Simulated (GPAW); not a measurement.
The system is SrMn2P2.

```
Sr Mn P
1.0
     3.85173    0.00000    0.00000
    -1.92586    3.33569    0.00000
     0.00000    0.00000    7.12575
Sr Mn P
1 2 2
Direct
  0.00000 0.00000 0.00000
  0.33333 0.66667 0.61223
  0.66667 0.33333 0.38777
  0.33333 0.66667 0.29406
  0.66667 0.33333 0.70594
```

The cell is a database's computed one.

Base run:

| Property | Result |
| --- | --- |
| Program | GPAW 26.7.0 |
| Functional | PBE |
| Potentials or basis | GPAW PAW data sets (gpaw-data 1.2.1) |
| Cutoff | 600 eV |
| Basis | pw |
| k mesh | 6 × 6 × 3 |
| Occupations | fermi-dirac, width 0.05 eV |
| Spin | collinear spin, ferromagnetic start |
| Starting moments | [0.0, 4.0, 4.0, 0.0, 0.0] μB |

Its results: band gap on the k mesh none (metal or under the smearing width); pressure 0.1 GPa; net moment 4.09 μB per cell; site moments Sr +0.00; Mn +2.05; P -0.08 μB; largest force 0.023 eV/Å.

The run is repeated on the same cell with these changes: hubbard terms from none to Mn d U = 6 eV. What comes out?

Band gap on the k mesh none (metal or under the smearing width); pressure 29.6 GPa; net moment 9.39 μB per cell; site moments Sr +0.04; Mn +4.31; P -0.04 μB; largest force 4.050 eV/Å.

Caveats: only a ferromagnetic start was run, and an antiferromagnetic order may lie lower in energy; the pressure on the cell as given is tens of GPa (some runs); the U is typed as a test and isn't derived for this compound (some runs); forces of over 1 eV/Å show positions far from the minimum, so gaps and moduli don't describe the material at rest (some runs).

Wall time of the runs with 5 atoms in the input: PBE+U single point, 99 s; PBE single point, 1.8 min. They ran on one thread of Arm Neoverse V2. This isn't a like-for-like benchmark. The hosts were shared, so the times are rough.
